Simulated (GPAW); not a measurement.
Input of a GPAW 26.7.0 run:

Contents of run.py:

```python
from ase import Atoms
from ase.dft.bandgap import bandgap
from ase.io import write
from ase.units import GPa
from gpaw import GPAW, PW, setup_paths

setup_paths.insert(0, '.')

atoms = Atoms(['I', 'I', 'Mn'],
              cell=[[4.16, 0.0, 0.0],
                    [-2.08, 3.6026656797, 0.0],
                    [0.0, 0.0, 6.82]],
              scaled_positions=[[0.6666666667, 0.3333333333, 0.75],
                                [0.3333333333, 0.6666666667, 0.25],
                                [0.0, 0.0, 0.0]],
              pbc=True)
atoms.set_initial_magnetic_moments([0.0, 0.0, 4.0])

calc = GPAW(mode=PW(600),
            xc='PBEsol',
            kpts={'size': (5, 5, 3), 'gamma': True},
            occupations={'name': 'fermi-dirac', 'width': 0.05},
            nbands=27,
            convergence={'density': 1e-05, 'energy': 1e-05},
            maxiter=150,
            txt='gpaw.txt')
atoms.calc = calc
energy = atoms.get_potential_energy()
forces = atoms.get_forces()
stress = atoms.get_stress()
calc.write('gs.gpw')
write('result.traj', atoms)
print(f'Energy: {energy:.6f} eV')
print('Forces (eV/A):')
print(forces.round(4))
print('Stress (GPa):', (stress / GPa).round(3))
print('Moments:', calc.get_magnetic_moments().round(3))
print('Fermi level:', round(calc.get_fermi_level(), 4), 'eV')
print(f'Gap: {bandgap(calc)[0]:.4f} eV, direct: {bandgap(calc, direct=True)[0]:.4f} eV')

path = atoms.cell.bandpath('GMKGALHA,LM,KH', npoints=100, eps=1e-4)
bs_calc = calc.fixed_density(kpts=path, symmetry='off', nbands=46,
                             convergence={'bands': 'CBM+6.0', 'eigenstates': 1e-6}, txt='bands.txt')
bs = bs_calc.band_structure()
bs.write('bs.json')
print(f'Gap on the path: {bandgap(bs_calc)[0]:.4f} eV')
```

Potentials or basis: PAW data sets generated in the run's folder for this functional, pw.

Launch:

```sh
$ gpaw-setup -f PBEsol I Mn
$ OMP_NUM_THREADS=1 python run.py
```

**Question.** Predict the band gap on the k mesh.

**Answer.** 1.16 eV, indirect (least direct gap 1.26 eV).

**Question.** Predict the net moment.

**Answer.** 5.00 μB per cell.

**Question.** Estimate the pressure.

**Answer.** -2.3 GPa.

**Question.** Predict the band gap along the path.

**Answer.** 1.09 eV, indirect (least direct gap 1.23 eV).

Forces in eV/Å, atoms in the order of the input:
```
I    0.000  0.000  0.515
I    0.000  0.000 -0.515
Mn   0.000  0.000  0.000
```

Caveat: spin-orbit coupling is left out, which moves the levels of the heavy elements; the cell's inner coordinates are idealised or old, which leaves forces on the atoms; this functional lacks dispersion, which binds the layers, so the pressure and a relaxed spacing across them are unreliable.

Cost: the PBEsol band structure behind this (3 atoms in its input) took 4.4 min of wall time on one thread of Arm Neoverse V2. The host was shared with other jobs.
